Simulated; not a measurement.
# Li3Sb: further runs on the relaxed cell

One table from this session's results is given with a row withheld; the runs are named, their logs left out.

Program: an electronic-structure code. Level of theory: DFT LDA, scalar-relativistic, plane waves, PAW. These are calculated values, not measurements.

1 further run of the same task is left out (set aside as unsound or not needed).

## Starting point

Symmetry: Fm-3m, No. 225, cubic system. The conventional cell has a = 6.381 Å, b = 6.381 Å, c = 6.381 Å, α = 90.00°, β = 90.00°, γ = 90.00°. Around Li (site symmetry m-3m) lie 8 Li at 2.76 Å. Around Li (site symmetry -43m) lie 4 Li at 2.76 Å and 4 Sb at 2.76 Å. Sb (site symmetry m-3m) has 8 Li at 2.76 Å in its first shell of neighbours.

As a file:

```cif
data_structure
_symmetry_space_group_name_H-M 'P 1'
_symmetry_Int_Tables_number 1
_cell_length_a 4.5119
_cell_length_b 4.5119
_cell_length_c 4.5119
_cell_angle_alpha 60.000
_cell_angle_beta 60.000
_cell_angle_gamma 60.000
_cell_volume 64.95
loop_
_atom_site_label
_atom_site_type_symbol
_atom_site_fract_x
_atom_site_fract_y
_atom_site_fract_z
_atom_site_occupancy
Li1 Li 0.50000 0.50000 0.50000 1
Li2 Li 0.25000 0.25000 0.25000 1
Li3 Li 0.75000 0.75000 0.75000 1
Sb1 Sb 0.00000 0.00000 0.00000 1
```

It is the result of an earlier relaxation at this level (volume 16.24 Å³/atom; gap on the mesh: 0.78 eV).

The first run:

input.yaml reads:

```yaml
crystal:
  lattice:
    - [0.0, 3.1903718201, 3.1903718201]
    - [3.1903718201, 0.0, 3.1903718201]
    - [3.1903718201, 3.1903718201, 0.0]
  atoms:
    - { symbol: Li, position: [0.5, 0.5, 0.5] }
    - { symbol: Li, position: [0.25, 0.25, 0.25] }
    - { symbol: Li, position: [0.75, 0.75, 0.75] }
    - { symbol: Sb, position: [0.0, 0.0, 0.0] }
basis:
  ecutwfc: 420
kpoints:
  mp_grid: { grid: [8, 8, 8] }
  band_path:
    path:
      - [[0.0, 0.0, 0.0], [0.5, 0.0, 0.5], [0.625, 0.25, 0.625]]
      - [[0.375, 0.375, 0.75], [0.0, 0.0, 0.0], [0.5, 0.5, 0.5], [0.5, 0.25, 0.75], [0.5, 0.0, 0.5]]
    npoints: 14
hamiltonian:
  xc: lda
scf:
  occupations: { method: gaussian, width: 0.02 }
  n_extra_bands: 10
output:
  forces: true
  stress: true
  eigenvalues: true
  populations: true
  dos: { projected: true, de: 0.02, nscf_kmesh: { grid: [12, 12, 12] } }
  bader: true
  write_density: true
  write_potential: true
  elf: true
  volumetric_format: npy
```

On the command line:

```sh
dft run input.yaml --threads 1 --pin off --max-ram 2560MiB --backend cpu --events-out ev --progress --plain --runs-dir out
```

Steps of the session up to this table: Bands, states and charges; Seeking the band edges over the whole zone; Levels beside the edges; Volume × 0.97; The cell scaled to 1.03 of its volume; The cell scaled to 0.94 of its volume; Point at V/V0 = 1.06.

One table of the session follows, with a row left open; its other results are not shown here.

It belongs to the step «Energy against volume». 

```
volume (Å³/atom)  energy above the lowest point (meV/atom)  pressure (GPa)  gap on the mesh (eV)
          15.262                                       7.4            2.58                  0.82
          15.749                                       1.8            1.19                  0.80
          16.237                                       0.0            0.00                  0.78
          16.724                                         ?               ?                     ?
          17.211                                       6.2           -1.93                  0.75
```

Estimate the missing values for volume (Å³/atom) = 16.724.

Worked estimate for «energy above the lowest point (meV/atom)». A straight line through the neighbours (16.237, 0.0) and (17.211, 6.2) gives 0.0 + (6.2 − 0.0) × (16.724 − 16.237) / (17.211 − 16.237) = 3.1; a parabola fitted to 3 rows on both sides gives 1.5.

**Answer.** energy above the lowest point (meV/atom): 1.6; pressure (GPa): -1.04; gap on the mesh (eV): 0.76. In «energy above the lowest point (meV/atom)» the line misses by +1.5 and the parabola by -0.1.

Time and hardware: 7 of the runs behind this (inputs of 4 atoms) needed 1.8 to 29 s of wall time each (median 2.1 s), on one thread of Arm Neoverse V1. Of these: LDA single point (5 runs), 1.8 to 29 s each; LDA cell relaxation, 11 s. The times give a sense of scale, and aren't a controlled comparison. The hosts were shared with other jobs. The program was a development build.
